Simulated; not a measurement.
Space group P-3m1 (No. 164). a = 3.618 Å, b = 3.618 Å, c = 6.439 Å, α = 90.00°, β = 90.00°, γ = 120.00°
| atom | site | symmetry | x | y | z |
| --- | --- | --- | --- | --- | --- |
| Zr | 2d | 3m. | 0.6667 | 0.3333 | 0.2960 |
| S | 1a | -3m. | 0.0000 | 0.0000 | 0.0000 |
| N | 2d | 3m. | 0.6667 | 0.3333 | 0.6342 |

Equation of state of this Zr₂SN₂ structure (not necessarily the ground state), with shape and atoms relaxed at each volume where symmetry leaves them free. All numbers below come from DFT r2SCAN, scalar-relativistic, plane waves, PAW.

Plane waves to 500 eV, a k mesh through Γ of 9×9×4 on the computed 5-atom cell and Gaussian smearing (0.02 eV); no spin polarisation.

| V (Å³/atom) | E − E(largest V) (meV/atom) | P (GPa) | gap on mesh (eV) |
| --- | --- | --- | --- |
| 13.719 | 5.98 | 11.85 | 0.91 |
| 14.157 | -17.44 | 5.47 | 0.90 |
| 14.595 | -24.72 | 0.01 | 0.89 |
| 15.033 | -18.23 | -4.64 | 0.88 |
| 15.471 | 0.00 | -8.58 | 0.87 |

**Question.** Fit a third-order Birch–Murnaghan equation to E(V).

**Answer.** V0 = 14.60 Å³/atom, B0 = 167 GPa, B0' = 4.3.

Wall time of the runs with 5 atoms in the input, where recorded: r2SCAN cell relaxation, 22 s; r2SCAN fixed-volume relaxation (4 runs), 23 to 33 s each. They ran on one thread (processor not recorded). The times give a sense of scale, and aren't a controlled comparison. The program was a development build.
